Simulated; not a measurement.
Debugging a calculation of the elastic constants of Ir, space group Fm-3m (Python API).

`run_elastic.py`
```python
"""Elastic constants of Ir."""

import dft
import numpy as np

system = (
    dft.Lattice.of([0.0, 1.9156, 1.9156], [1.9156, 0.0, 1.9156], [1.9156, 1.9156, 0.0])
    .atom("Ir", [0.0, 0.0, 0.0])
)

model = (
    system.calculation()
    .functional("PBEsol")
    .occupations("fermi_dirac", width=0.1)
    .basis(450)
    .pseudopotentials("ultrasoft")
    .kpoints(19, 19, 19)
)
result = model.elastic("relaxed-ion").run(threads=1)
elastic = result.elastic

print(np.array2string(np.round(elastic.c_gpa, 1) + 0.0, suppress_small=True))
print("Voigt stress of the unstrained cell (GPa, tension positive):", np.round(elastic.sigma0_gpa, 3) + 0.0)
print("smallest eigenvalue of C:", round(elastic.stability.min_eigenvalue_gpa, 1), "GPa; stable:", elastic.stability.stable)
# averaged moduli need a positive definite tensor
if elastic.stability.min_eigenvalue_gpa > 0:
    m = elastic.moduli
    print(f"K = {m.k_hill_gpa:.1f}, G = {m.g_hill_gpa:.1f}, E = {m.youngs_gpa:.1f} GPa, Poisson ratio {m.poisson:.3f}, K/G = {m.k_hill_gpa / m.g_hill_gpa:.2f}")
    S = np.linalg.inv(elastic.c_gpa)
    print("Young modulus along x, y, z (GPa):", np.round(1 / np.diag(S)[:3], 1))
    print("linear compressibility along x, y, z (1/TPa):", np.round(1000 * S[:3, :3].sum(axis=1), 2))
```

```console
$ python run_elastic.py
Traceback (most recent call last):
  File "run_elastic.py", line 16, in <module>
    .pseudopotentials("ultrasoft")
     ~~~~~~~~~~~~~~~~^^^^^^^^^^^^^
  ...
dft.errors.InputError: .pseudopotentials('ultrasoft'): not one of nc, nc_fr, paw, paw_fr, all_electron  [hamiltonian.pseudopotentials.kind]
$ echo $?
1
```
(Library frames cut from the traceback.)

Why does it end like this?

The fault: that kind of potential isn't served. The change:

```diff
--- before
+++ after
@@ -15,3 +15,2 @@
     .basis(450)
-    .pseudopotentials("ultrasoft")
     .kpoints(19, 19, 19)
```

After the fix:

```console
$ python run_elastic.py
[[637.4 259.6 259.6   0.    0.    0. ]
 [259.6 637.4 259.6   0.    0.    0. ]
 [259.6 259.6 637.4   0.    0.    0. ]
 [  0.    0.    0.  276.5   0.    0. ]
 [  0.    0.    0.    0.  276.5   0. ]
 [  0.    0.    0.    0.    0.  276.5]]
Voigt stress of the unstrained cell (GPa, tension positive): [-0.121 -0.121 -0.121  0.     0.     0.   ]
smallest eigenvalue of C: 276.5 GPa; stable: True
K = 385.5, G = 237.4, E = 590.8 GPa, Poisson ratio 0.245, K/G = 1.62
Young modulus along x, y, z (GPa): [487.1 487.1 487.1]
linear compressibility along x, y, z (1/TPa): [0.86 0.86 0.86]
```

Notes:
- No spin polarisation was allowed.
- The cell isn't relaxed first, so the values belong to this volume.
- A positive definite tensor excludes instabilities under uniform strain alone; phonons elsewhere in the zone can still be imaginary.
- Of the deposited cell: the entry's cell lengths or inner coordinates differ somewhat from later room-temperature determinations.
- Spin-orbit coupling, which matters for elements this heavy, is left out.
- Shear constants of a metal converge slowly with the k-point mesh and can be wrong in sign on a coarse one; the constants belong to the cell that was strained.
- Timing: 52 s on 1 thread of Arm Neoverse V2, with other jobs on the host, peak memory 0.55 GiB.

(A comment or docstring line of the script was reworded after the run, the code is as it ran; lines on the test bed's own set-up are left out of the output.)
